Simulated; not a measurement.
The system is Sn2Ir.

```xyz
3
Lattice="0.0000 3.1690 3.1690 3.1690 0.0000 3.1690 3.1690 3.1690 0.0000" Properties=species:S:1:pos:R:3 pbc="T T T"
Ir    0.0000    0.0000    0.0000
Sn    4.7535    4.7535    4.7535
Sn    1.5845    1.5845    1.5845
```

```yaml
Program: an electronic-structure code
Task: single point
Functional: PBEsol
Potentials_or_basis: built-in PAW
Cutoff: "420 eV (not typed: the program's choice for these potentials)"
k_mesh: 7 × 7 × 7
Occupations: fermi-dirac, width 0.05 eV
Spin: no spin polarisation
```

On this cell: pressure 0.2 GPa; largest force zero by symmetry; band gap on the k mesh none (metal or under the smearing width).

The same run follows on a disturbed copy (atoms moved at random, drawn with an rms of 0.05 Å):

```xyz
3
Lattice="0.0000 3.1690 3.1690 3.1690 0.0000 3.1690 3.1690 3.1690 0.0000" Properties=species:S:1:pos:R:3 pbc="T T T"
Ir    0.0261   -0.0597   -0.0051
Sn    4.7025    4.7392    4.7756
Sn    1.5956    1.5627    1.5994
```

What does the disturbed cell give?

The energy (extrapolated to zero smearing) moves by +9.8 meV/atom; pressure 0.5 GPa; largest force 0.556 eV/Å; band gap on the k mesh none (metal or under the smearing width).

Forces in eV/Å, atoms in the order of the input:
```
Ir  -0.386  0.327  0.152
Sn   0.518 -0.184 -0.079
Sn  -0.133 -0.143 -0.073
```

Stress tensor (GPa, compression positive):
```
 0.61 -0.09  0.01
-0.09  0.44 -0.95
 0.01 -0.95  0.47
```

Caveats: the PAW data sets come from PBE, with cores solved anew for the run's functional, which leaves a small shift of forces and pressure.

Cost: of two timed runs behind this (PBEsol single point; inputs of 3 atoms), the shorter took 6 s of wall time and the longer 38 s, on one thread of Intel Xeon at 2.3 GHz. Launch command: `dft run input.yaml --threads 1 --pin off --max-ram 3584MiB --backend cpu --events-out ev --progress --plain --runs-dir out`. The hosts were shared, and the program was a development build.
